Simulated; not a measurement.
CaSi₂: what changed settings do

The reference input for the program (plane-wave DFT with PAW):

```yaml
crystal:
  lattice:
    - [3.8500009506, 0.0, 0.0]
    - [-1.9250004753, 3.3341986279, 0.0]
    - [0.0, 0.0, 5.2]
  atoms:
    - { symbol: Ca, position: [0.0, 0.0, 0.0] }
    - { symbol: Si, position: [0.3333333333, 0.6666666667, 0.4] }
    - { symbol: Si, position: [0.6666666667, 0.3333333333, 0.6] }
basis:
  ecutwfc: 420
kpoints:
  mp_grid: { grid: [6, 6, 4] }
hamiltonian:
  xc: pbe
scf:
  occupations: { method: gaussian, width: 0.1 }
output:
  forces: true
  stress: true
  eigenvalues: true
```

Command:

```bash
dft run input.yaml --threads 1 --pin off --max-ram 1331MiB --backend cpu --events-out ev --progress --plain --runs-dir out
```

The run converges in 7 SCF iterations on 24 irreducible k-points: pressure -1.16 GPa, largest force 0.834 eV/Å, no gap.

These settings were drawn at random to show what each does; none of the numbers is a converged property of the crystal. Each trial's input is given as a difference from the reference's; energies are extrapolated to zero smearing where there is one, and pressure is positive in compression.

Problem. Trial 1:

```diff
 basis:
-  ecutwfc: 420
+  ecutwfc: "29 Ry"
 kpoints:
-  mp_grid: { grid: [6, 6, 4] }
+  mp_grid: { grid: [3, 3, 1] }
 hamiltonian:
+  dispersion: d4
 scf:
+  mixing: { algorithm: broyden, beta: 0.045, ndim: 3 }
+  initial_density: { chi_scale: 0, normalization: atom }
+  max_iter: 72
 output:
+  dos: {}
```

What happens?

Solution. The run converges in 22 SCF iterations on 3 irreducible k-points: pressure -1.71 GPa, largest force 0.742 eV/Å, gap on the sampled k-points 1.30 eV (the reference is a metal, so it comes from the sampling or the changed settings). It warns that the cutoff lies under the recommended one, 420 eV for these potentials.

Problem. Trial 2:

```diff
 kpoints:
+  band_path: { path: [VBM, CBM], npoints: 5 }
 hamiltonian:
-  xc: pbe
+  xc: blyp
```

What does the program give?

Solution. The run converges in 6 SCF iterations on 24 irreducible k-points: pressure 1.41 GPa, largest force 0.720 eV/Å, no gap. Forces of BLYP on these PAW sets can be off by 10 %.

Problem. Trial 3:

```diff
 hamiltonian:
-  xc: pbe
+  xc: revpbe
```

How does this run end?

Solution. The run converges in 6 SCF iterations on 24 irreducible k-points: pressure 0.08 GPa, largest force 0.852 eV/Å, no gap. Forces of revPBE on these PAW sets can be off by 10 %.

Problem. Trial 4:

```diff
 scf:
-  occupations: { method: gaussian, width: 0.1 }
+  occupations: { method: fixed }
+  max_iter: 100
```

What does the program give?

Solution. The run converges in 6 SCF iterations on 24 irreducible k-points: energy 5.30 meV per atom above the reference, pressure -1.06 GPa, largest force 0.791 eV/Å, no gap. It warns that bands overlap at the filling; that the bands looked metallic on the way.

Problem. Trial 5:

```diff
 hamiltonian:
-  xc: pbe
+  xc: pbesol
 scf:
+  convergence: { dr2_threshold: "1e-10 eV" }
 output:
+  dos: { projected: true }
```

What happens?

Solution. The run converges in 8 SCF iterations on 24 irreducible k-points: pressure -3.02 GPa, largest force 0.847 eV/Å, no gap.

Problem. Trial 6:

```diff
 basis:
+  ecutrho_ratio: 5
 kpoints:
-  mp_grid: { grid: [6, 6, 4] }
+  mp_grid: { grid: [4, 1, 4], shift: [0.25, 0.25, 0.25] }
 scf:
-  occupations: { method: gaussian, width: 0.1 }
+  occupations: { method: cold, width: "0.005 Ry" }
+  mixing: { ndim: 3 }
+  max_iter: 87
```

How does this run end?

Solution. The run converges in 6 SCF iterations on 16 irreducible k-points: energy 115 meV per atom below the reference, pressure -1.87 GPa, largest force 0.685 eV/Å, gap on the sampled k-points 1.13 eV (the reference is a metal, so it comes from the sampling or the changed settings). It warns that the mesh lowers the symmetry.

Problem. Trial 7 (one atom moved):

```diff
 crystal:
   atoms:
-    - { symbol: Ca, position: [0.0, 0.0, 0.0] }
+    - { symbol: Ca, position: [0.0519480391, 0.0, 0.0] }
 basis:
-  ecutwfc: 420
+  ecutwfc: "18 Ha"
 kpoints:
-  mp_grid: { grid: [6, 6, 4] }
+  mp_grid: { kspacing: 1.3 }
 hamiltonian:
-  xc: pbe
+  xc: r2scan
 scf:
-  occupations: { method: gaussian, width: 0.1 }
+  occupations: { method: tetrahedron }
+  max_iter: 80
+  convergence: { dr2_threshold: "1e-4 eV" }
```

How does this run end?

Solution. The run converges in 5 SCF iterations on 3 irreducible k-points: pressure 3.38 GPa, largest force 1.042 eV/Å, gap on the sampled k-points 1.10 eV (the reference is a metal, so it comes from the sampling or the changed settings). It warns that the printed bands weren't solved further after the SCF; that the cutoff lies under the recommended one, 500 eV for these potentials; that the SCF threshold is loose for the forces; that the SCF threshold is loose for the stress; that forces and stress under tetrahedra may miss the energy's slope.

Problem. Trial 8:

```diff
 basis:
-  ecutwfc: 420
+  ecutwfc: 310
```

What happens?

Solution. The run converges in 7 SCF iterations on 24 irreducible k-points: energy 12.3 meV per atom above the reference, pressure -1.11 GPa, largest force 0.828 eV/Å, no gap. It warns that the cutoff lies under the recommended one, 420 eV for these potentials.

Wall time of the runs with 3 atoms in the input: PBE+D4 single point, 2 s; revPBE single point, 2.8 s; PBE single point (4 runs), 2.3 to 3.6 s each; PBEsol single point, 4.1 s; r2SCAN single point, 4.8 s; BLYP single point, 11 s. They ran on one thread (processor not recorded). This isn't a like-for-like benchmark. The program was a development build.
